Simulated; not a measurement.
**GeTe: how the settings move a single-point run**

Question: which choices in the input matter for GeTe?

Method: reference: DFT, r2SCAN, all-electron PAW with datasets made for the crystal, scalar-relativistic.

## 1. The structure to begin with

Symmetry: R3m, No. 160, trigonal system. Conventional cell: a = 5.112 Å, b = 5.112 Å, c = 8.790 Å, α = 90.00°, β = 90.00°, γ = 120.00°. Ge (site symmetry 3m) has 4 Te at 2.77 to 2.96 Å as nearest neighbours. Te (site symmetry 3m) has 4 Ge at 2.77 to 2.96 Å as nearest neighbours.

Structure file:

```
CELL_PARAMETERS angstrom
2.55586 1.47563 2.92986
-2.55586 1.47563 2.92986
0.00000 -2.95126 2.92986
ATOMIC_POSITIONS crystal
Ge 0.15745 0.15745 0.15745
Te 0.84255 0.84255 0.84255
```

## 2. The reference run

input.yaml

```yaml
crystal:
  lattice:
    - [2.5558618209, 1.4756275103, 2.9298577998]
    - [-2.5558618209, 1.4756275103, 2.9298577998]
    - [0.0, -2.9512550206, 2.9298577998]
  atoms:
    - { symbol: Ge, position: [0.157451, 0.157451, 0.157451] }
    - { symbol: Te, position: [0.842549, 0.842549, 0.842549] }
kpoints:
  mp_grid: { grid: [7, 7, 7] }
scf:
  occupations: { method: fermi_dirac, width: 0.01 }
hamiltonian:
  xc: r2scan
  pseudopotentials: { kind: all_electron, datasets: crystal, nuclear_model: point }
output:
  forces: true
  stress: true
  eigenvalues: true
  efg: { contact_densities: true }
```

Command:

```bash
> dft run input.yaml --threads 1 --pin off --max-ram 2048MiB --backend cpu --events-out ev --progress --plain --runs-dir out
```

## 3. Again, with n_extra_bands 2, lower_state_search off

input.yaml, as its differences from that of step 2:

```diff
@@ -12,2 +12,4 @@
   occupations: { method: fermi_dirac, width: 0.01 }
+  n_extra_bands: 2
+  lower_state_search: "off"
 hamiltonian:
```

Q: Predict the outcome of this session. Wanted: for each run, ending; energy change; pressure; gap; force.

**Answer**, as computed:

```
                                       run     ending  energy change  pressure (GPa)  gap (eV)  force (eV/Å)  cycles  time
                                 reference  converged              0            -0.9      1.00          0.10       9  13 s
1: n_extra_bands 2, lower_state_search off  converged   0.0 meV/atom            -0.9      1.00          0.10      10  12 s
```

Residual by cycle in the longest SCF loop of each run; runs are numbered as in the table. The quantity is the density residual dr2, in eV.

```
cycle  reference   run 1
    1       0.18    0.18
    2     0.0384   0.038
    3     0.0845  0.0725
    4     9.8e-4  9.9e-4
    5     1.3e-5  1.4e-5
    6     2.9e-5  1.4e-5
    7     1.4e-6  7.1e-8
    8     3.9e-7  2.0e-7
    9     1.4e-8  1.1e-7
   10          -  1.4e-9
```

What this shows: The changed input (band count and search for lower states) leaves the energy the same to the digits printed. Cost: 10 SCF cycles against 9. The sound run leaves out spin-orbit coupling, which matters for gaps with elements this heavy.

Of two timed runs behind this (inputs of 2 atoms), the shorter took 12 s of wall time and the longer 13 s, on one thread of Intel Xeon 6975P-C (Granite Rapids). The hosts were shared, so the times are rough. The program was a development build.
